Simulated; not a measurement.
## Relaxation of IrO2

Computed with an electronic-structure code, DFT PBE, scalar-relativistic, plane waves, PAW. (420 eV cutoff, 8×8×12 k-mesh, Gaussian smearing of 0.10 eV, no spin polarisation)

What was changed: uniaxial strain along a, with b, c and atoms relaxed: +6.0 %.

Spin–orbit coupling is left out, which can shift energies with elements as heavy as these.

Input:

```yaml
crystal:
  lattice:
    - [4.8005609175, 0.0, 0.0]
    - [0.0, 4.4608985885, 0.0]
    - [0.0, 0.0, 3.1321598116]
  atoms:
    - { symbol: Ir, position: [0.5, 0.5, 0.5] }
    - { symbol: Ir, position: [0.0, 0.0, 0.0] }
    - { symbol: O, position: [0.6869461744, 0.6978738553, 0.0] }
    - { symbol: O, position: [0.8130538256, 0.1978738553, 0.5] }
    - { symbol: O, position: [0.3130538256, 0.3021261447, 0.0] }
    - { symbol: O, position: [0.1869461744, 0.8021261447, 0.5] }
basis:
  ecutwfc: 420
kpoints:
  mp_grid: { grid: [8, 8, 12] }
hamiltonian:
  xc: pbe
scf:
  occupations: { method: gaussian, width: 0.1 }
output:
  forces: true
  stress: true
  eigenvalues: true
relax:
  adjacent_minimum: "off"
  f_tol: 0.008
  max_steps: 40
  cell: { stress_tol: 0.015, fix: [a, angles] }
```

F is the free energy. Steps run on the plane waves of an earlier cell, but the last one, and at times one on the way, on a freshly chosen basis, so a repeated geometry can differ a little in energy. The held parts of the cell keep their stress, so P needn't end at zero.

Steps:

```
step F − F(1) (eV) largest force component (eV/Å) V (Å³/atom) P (GPa)
   1         0.0000                           0.216       11.179    -5.53
   2        -0.0491                           0.121       10.990    -3.18
   3        -0.0530                           0.017       10.946    -2.27
   4        -0.0528                           0.009       10.958    -2.61
   5        -0.0529                           0.000       10.955    -2.56
   6        -0.0483                           0.000       10.955    -2.68
   7        -0.0487                           0.000       10.944    -2.50
   8        -0.0484                           0.000       10.944    -2.51
```

Relaxed structure:

```cif
data_structure
_symmetry_space_group_name_H-M 'P 1'
_symmetry_Int_Tables_number 1
_cell_length_a 4.8006
_cell_length_b 4.3218
_cell_length_c 3.1650
_cell_angle_alpha 90.000
_cell_angle_beta 90.000
_cell_angle_gamma 90.000
_cell_volume 65.66
loop_
_atom_site_label
_atom_site_type_symbol
_atom_site_fract_x
_atom_site_fract_y
_atom_site_fract_z
_atom_site_occupancy
Ir1 Ir 0.50000 0.50000 0.50000 1
Ir2 Ir 0.00000 0.00000 0.00000 1
O1 O 0.68500 0.70106 0.00000 1
O2 O 0.81500 0.20106 0.50000 1
O3 O 0.31500 0.29894 0.00000 1
O4 O 0.18500 0.79894 0.50000 1
```

Symmetry: Pnnm, No. 58, orthorhombic system. Conventional cell: a = 4.322 Å, b = 4.801 Å, c = 3.165 Å, α = 90.00°, β = 90.00°, γ = 90.00°. Around Ir (site symmetry 2/m) lie 6 O at 1.99 to 2.01 Å. O (site symmetry m) has 3 Ir at 1.99 to 2.01 Å as nearest neighbours.

The run converged. The run took roughly 2.9 core-minutes.